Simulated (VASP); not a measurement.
Runs of VASP 6.6.1 on OsO2. The structure is tetragonal, space group P4_2/mnm (No. 136). Conventional cell: a = 4.500 Å, b = 4.500 Å, c = 3.184 Å, α = 90.00°, β = 90.00°, γ = 90.00°. Os (site symmetry mmm) has 6 O at 1.96 to 2.01 Å as nearest neighbours. O (site symmetry m2m) has 3 Os at 1.96 to 2.01 Å as nearest neighbours. 

```csv
task,level,potentials or basis,cell,cutoff (eV),smearing,monkhorst-Pack mesh,atoms held fixed (from 0),other keys,gap on the mesh (eV),pressure (GPa),largest force (eV/Å)
single point,vdW-DF,"VASP PAW PBE potentials, release 64 (Os, O)","atoms moved at random, drawn with an rms of 0.1 Å",500,gaussian 0.1 eV,yes,-,shifted = yes; NBANDS = 32,-,20.2,4.37
single point,rev-vdW-DF2,"VASP PAW PBE potentials, release 64 (Os_pv, O)",as given,520,gaussian 0.01 eV,-,-,-,none,3.0,0.04
relaxation of the atoms,RPBE,"VASP PAW PBE potentials, release 64 (Os, O_s)","atoms relaxed from: atoms moved at random, drawn with an rms of 0.1 Å",400,gaussian 0.1 eV,-,[0],LMAXMIX = 4; LREAL = Auto,none,11.2,-
single point,PBEsol,"VASP PAW PBE potentials, release 64 (Os, O)",as given,500,gaussian 0.05 eV,-,-,-,none,-2.8,(a)
```

Alike in all rows: no spin polarisation; k mesh 6 × 6 × 8.

Fill in the values left out.

(a) 0.03.

Caveats: the PAW data sets were made with another functional, which shifts forces and pressure a little.

A k mesh can miss the band edges, and the runs leave out spin-orbit coupling on Os.

A gap of «none» marks a metal or a gap under the smearing width.

The runs don't all hold the same shells in valence.

Wall-clock times with 6 atoms in the input: PBEsol single point, 33 s; rev-vdW-DF2 single point, 65 s; vdW-DF single point, 2.9 min; RPBE relaxation, 24 min. They ran on one MPI rank of Intel Xeon Platinum 8488C (Sapphire Rapids). Launch command of the longest: `mpirun -np 1 vasp_std > vasp.out`. The times give a sense of scale, and aren't a controlled comparison. The hosts were shared with other jobs.
